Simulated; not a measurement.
The system is GaGeTe.

```
Te Ge Ga
1.0
     2.03608    1.17553   12.00491
    -2.03608    1.17553   12.00491
     0.00000   -2.35107   12.00491
Te Ge Ga
2 2 2
Direct
  0.88637 0.88637 0.88637
  0.11363 0.11363 0.11363
  0.67776 0.67776 0.67776
  0.32224 0.32224 0.32224
  0.74541 0.74541 0.74541
  0.25459 0.25459 0.25459
```

The cell is a database's computed one.

Program: an electronic-structure code. Alike in all runs: task band structure; potentials or basis built-in PAW; cell as given.

Order these runs on this cell by their pressure, lowest first.
A. level LDA; spin off; k mesh 8 × 8 × 8; cutoff (eV) 420; smearing fixed; level lda; run kind scf
B. level r2SCAN; spin SOC, no magnetisation; k mesh 6 × 6 × 6; cutoff (eV) 500; smearing fermi-dirac 0.05 eV; points for each segment of the path 14
C. level BLYP; spin off; k mesh 8 × 8 × 8; cutoff (eV) 420; smearing fermi-dirac 0.05 eV; points for each segment of the path 14

A (-2.1 GPa), B (0.0 GPa), C (4.7 GPa).

Caveats: the PAW data sets come from PBE, with cores solved anew for the run's functional, which leaves a small shift of forces and pressure; the potentials were made for another functional, which shifts forces and pressure (some runs).

Not every run made on this cell is shown here.

Wall time of the runs with 6 atoms in the input: LDA band structure, 14 s on 2 threads of AMD EPYC 7R13 (Zen 3); BLYP band structure, 16 s on 2 threads of Intel Xeon 6975P-C (Granite Rapids); r2SCAN band structure with spin-orbit coupling, 16 min on 2 threads of Arm Neoverse V1. This isn't a like-for-like benchmark. The hosts were shared, and the program was a development build.
